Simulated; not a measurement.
## SrTe: strain and displacement

```
Sr Te
1.0
     0.00000    3.35584    3.35584
     3.35584    0.00000    3.35584
     3.35584    3.35584    0.00000
Sr Te
1 1
Direct
  0.00000 0.00000 0.00000
  0.50000 0.50000 0.50000
```

Atom numbers follow the list: Sr1, Te2.

Structure from Materials Project entry mp-1958 (possibly hypothetical), not relaxed further.

Spin–orbit coupling is left out, though it moves levels of the heavy atoms by tenths of an eV or more.

Computed with an electronic-structure code, DFT, PBE, all-electron PAW with datasets made for the crystal, scalar-relativistic.

Settings: a Γ-centred 7×7×7 k mesh, Fermi–Dirac smearing of 0.01 eV, cutoff 240 eV (chosen by the program for this cell), no spin polarisation.

The unchanged cell is at 0.10 GPa, so energy changes include a term −P ΔV where the volume moves.

x, y and z are the Cartesian axes of the cell as listed; fractional coordinates follow a strain, and an engineering shear is twice the off-diagonal strain component.

Vzz stands for the principal value of largest size of the field-gradient tensor, whatever its axis.

No spin–orbit coupling: at heavy atoms the gradients can be off by tens of per cent for that reason.

Task: With this change (x and y strained by +1.5 %, z held), what becomes of the energy and stress and field gradients and gap?

Result: Energy change +4 meV/atom; stress change (xx, yy, zz, yz, xz, xy) -1.18, -1.18, -0.33, 0.00, 0.00, 0.00 GPa, compression positive; Vzz in 10²¹ V/m²: Sr1 0 → -0.85 (η = 0.00), Te2 0 → -1.27 (η = 0.00); gap on the k mesh 1.83 → 1.89 eV.

Task: With this change (z strained by -1 % at fixed volume), what becomes of the energy and stress and field gradients and gap?

Result: Energy change +1 meV/atom; stress change (xx, yy, zz, yz, xz, xy) -0.32, -0.32, 0.69, 0.00, 0.00, 0.00 GPa, compression positive; Vzz in 10²¹ V/m²: Sr1 0 → -0.90 (η = 0.00), Te2 0 → -1.38 (η = 0.00); gap on the k mesh 1.83 → 1.82 eV.

Task: With this change (atom 2 (Te) moved by (0.0462, 0.0462, 0.0462) Å), what becomes of the energy and stress and forces and field gradients and gap?

Result: Energy change +4 meV/atom; stress change (xx, yy, zz, yz, xz, xy) 0.06, 0.06, 0.06, -0.02, -0.02, -0.02 GPa, compression positive; change of the force on Te2 (-0.109, -0.109, -0.109) eV/Å; Vzz in 10²¹ V/m²: Sr1 0 → 0.07 (η = 0.00), Te2 0 → 0.07 (η = 0.00); gap on the k mesh 1.83 → 1.85 eV.

Task: What force constant does this one finite step give for Te2 along its displacement (all its periodic images move with it)?

Result: k = −ΔF·u/|u|² = 2.37 eV/Å², so the force pulls the atom back.

Run times: 4 timed runs behind this (inputs of 2 atoms) needed 6.9 to 11 s of wall time each, on one thread (processor not recorded). Launch command of the longest: `dft run input.yaml --threads 1 --pin off --max-ram 2048MiB --backend cpu --events-out ev --progress --plain --runs-dir out`. The program was a development build.
